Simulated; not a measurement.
**Ca₂AlH₁₀BrO₈: ²H nuclear quadrupole resonance**

Cell: a computed structure from the Materials Project (it need not be an observed phase), atoms as given.

Space group P-1 (No. 2); a = 5.7763, b = 5.8218, c = 9.1147 Å, α = 89.83°, β = 71.79°, γ = 60.33°.

| site | Wyckoff | site symmetry | x | y | z |
| --- | --- | --- | --- | --- | --- |
| Ca | 2i | 1 | 0.6179 | 0.6912 | 0.0741 |
| Al | 1a | -1 | 0.0000 | 0.0000 | 0.0000 |
| H4 | 2i | 1 | 0.5165 | 0.2140 | 0.2181 |
| H5 | 2i | 1 | 0.0474 | 0.7339 | 0.2191 |
| H6 | 2i | 1 | 0.0016 | 0.2651 | 0.2181 |
| H10 | 2i | 1 | 0.2756 | 0.7397 | 0.4243 |
| H11 | 2i | 1 | 0.5593 | 0.7142 | 0.4249 |
| Br | 1g | -1 | 0.0000 | 0.5000 | 0.5000 |
| O15 | 2i | 1 | 0.6160 | 0.0930 | 0.1174 |
| O16 | 2i | 1 | 0.1730 | 0.7333 | 0.1187 |
| O17 | 2i | 1 | 0.9780 | 0.2898 | 0.1171 |
| O21 | 2i | 1 | 0.4249 | 0.7782 | 0.3688 |

One atom of each set is listed.

Level of theory: DFT, PBE, plane waves and PAW, scalar-relativistic, 420 eV cutoff, Γ-centred 5×4×3 k-points, Fermi–Dirac smearing 0.02 eV.

²H: I = 1, Q = 2.858 mb (year-2017 value). Static lattice, zero field.

Task: Predict the zero-field ²H lines of each site.

Result: For I = 1 the lines are ν± = (3/4)|C_Q|(1 ± η/3) and ν₀ = |C_Q|η/2.

```json
{"site": "H4", "atoms": "2", "V_zz (10²¹ V/m²)": "4.28", "C_Q (MHz)": "0.296", "η": "0.02", "line frequencies (MHz)": "0.00319, 0.220, 0.224"}
{"site": "H5", "atoms": "2", "V_zz (10²¹ V/m²)": "4.23", "C_Q (MHz)": "0.292", "η": "0.02", "line frequencies (MHz)": "0.00300, 0.218, 0.221"}
{"site": "H6", "atoms": "2", "V_zz (10²¹ V/m²)": "4.23", "C_Q (MHz)": "0.292", "η": "0.02", "line frequencies (MHz)": "0.00337, 0.217, 0.221"}
{"site": "H10", "atoms": "2", "V_zz (10²¹ V/m²)": "3.69", "C_Q (MHz)": "0.255", "η": "0.13", "line frequencies (MHz)": "0.0170, 0.183, 0.200"}
{"site": "H11", "atoms": "2", "V_zz (10²¹ V/m²)": "3.76", "C_Q (MHz)": "0.260", "η": "0.13", "line frequencies (MHz)": "0.0172, 0.186, 0.203"}
```

At H4, H5, H6, H10 and H11 V_zz points along its bond to O (within 2°) in each case.

The lattice is static: at room temperature water may turn and average the couplings of its hydrogen.

Time and hardware: a run of the calculation behind this (22 atoms in its input) took 22 s of wall time on one thread of Intel Xeon 6975P-C (Granite Rapids), with a peak memory of 0.77 GiB. Command: `dft run input.yaml --threads 1 --pin off --max-ram 2560MiB --backend cpu --events-out ev --progress --plain --runs-dir out`. The host was shared, so the time is rough. The program was a development build.
